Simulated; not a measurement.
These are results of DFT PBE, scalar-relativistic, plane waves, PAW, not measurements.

Settings: cutoff 420 eV, Γ-centred mesh 8×8×6 on the computed 4-atom cell, Gaussian smearing of 0.02 eV; no spin polarisation.

```
Al Ga P
1.0
     3.76526    0.00000    0.00000
     0.00000    3.76526    0.00000
     0.00000    0.00000    5.15048
Al Ga P
1 1 2
Direct
  0.50000 0.50000 0.50000
  0.00000 0.00000 0.00000
  0.00000 0.50000 0.18559
  0.50000 0.00000 0.81441
```

Is this geometry at equilibrium? Which atom feels the largest force?

It isn't. Atom 3 (P) feels (0.00, 0.00, 5.81) eV/Å, 5.807 eV/Å in size, and symmetry-related atoms feel the same size.

Give all forces and the stress.

```csv
atom,Fx,Fy,Fz
Al1,0.000,0.000,0.000
Ga2,0.000,0.000,0.000
P3,0.000,0.000,5.807
P4,0.000,0.000,-5.807
```
Stress (GPa, compression positive):
```
24.30  0.00  0.00
 0.00 24.30  0.00
 0.00  0.00 12.76
```

Time and hardware: the PBE single point behind this (4 atoms in its input) took 6.6 s of wall time on one thread (processor not recorded). The program was a development build.
